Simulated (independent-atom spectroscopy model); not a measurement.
# Y₂Si₂O₇: electron backscattering and penetration

Material: Y₂Si₂O₇, density 4.042 g/cm³ (from a cell in the Crystallography Open Database). Monte Carlo simulation with 6000 electron tracks, free-atom Dirac elastic cross sections and the Joy-Luo stopping power; no straggling, secondaries or channelling.

Beam tilt 30° from the normal.

```csv
beam (keV),backscatter coefficient,mean exit energy / beam energy,depth holding 99 % of tracks (nm),median deposition depth (nm),radius holding 90 % of exits (nm)
3,0.28,0.68,96,31,53
7,0.28,0.68,370,120,230
30,0.29,0.69,4300,1400,2600
```

Run: 1.4 s of CPU time on 1 thread of Intel(R) Xeon(R) Processor @ 2.60GHz (shared host), peak memory 0.87 GiB.
